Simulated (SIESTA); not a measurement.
Crystal: ScBi.

```
CELL_PARAMETERS angstrom
0.00000 3.01210 3.01210
3.01210 0.00000 3.01210
3.01210 3.01210 0.00000
ATOMIC_POSITIONS crystal
Bi 0.00000 0.00000 0.00000
Sc 0.50000 0.50000 0.50000
```

The cell comes from a database or a generator and needn't be the stable form of this composition.

| Property | Result |
| --- | --- |
| Program | SIESTA 5.4.2 |
| Task | single point |
| Functional | PBE |
| Potentials or basis | PseudoDojo 0.4 standard (PBE files) |
| Basis | DZP (energy shift 0.002 Ry; radii capped at 9.5 bohr) |
| Grid cutoff | 800 Ry |
| Energy shift | 0.002 Ry |
| k mesh | 8 × 8 × 8 |
| Occupations | fermi-dirac, width 0.05 eV |
| Spin | no spin polarisation |

On this cell: pressure 0.8 GPa; largest force zero by symmetry; band gap on the k mesh none (metal or under the smearing width).

The same run follows on a disturbed copy (atoms moved at random, drawn with an rms of 0.05 Å):

```
Bi Sc
1.0
     0.00000    3.01210    3.01210
     3.01210    0.00000    3.01210
     3.01210    3.01210    0.00000
Bi Sc
1 1
Direct
  0.99053 0.00036 0.00916
  0.50613 0.49497 0.49870
```

Task: What does the disturbed cell give?

Result: The energy (extrapolated to zero smearing) moves by +4.2 meV/atom; pressure 0.9 GPa; largest force 0.283 eV/Å; band gap on the k mesh none (metal or under the smearing width).

Forces in eV/Å, atoms in the order of the input:
```
Bi  -0.230  0.075  0.148
Sc   0.229 -0.075 -0.148
```

Stress tensor (GPa, compression positive):
```
 0.99  0.03  0.05
 0.03  0.83 -0.02
 0.05 -0.02  0.89
```

Caveats: semicore shells carry a single zeta, which can move pressures by several GPa and volumes by a few percent; spin-orbit coupling is left out, which moves the levels of the heavy elements; the basis of atomic orbitals isn't converged, which shifts pressures, moduli and gaps.

Time and hardware: of two timed runs behind this (PBE single point; inputs of 2 atoms), the shorter took 47 s of wall time and the longer 50 s, on one thread of Intel Xeon 6975P-C (Granite Rapids). Launch command of the longer: `siesta < ScBi.fdf > ScBi.out 2>&1`. The hosts were shared with other jobs, which can slow a run.
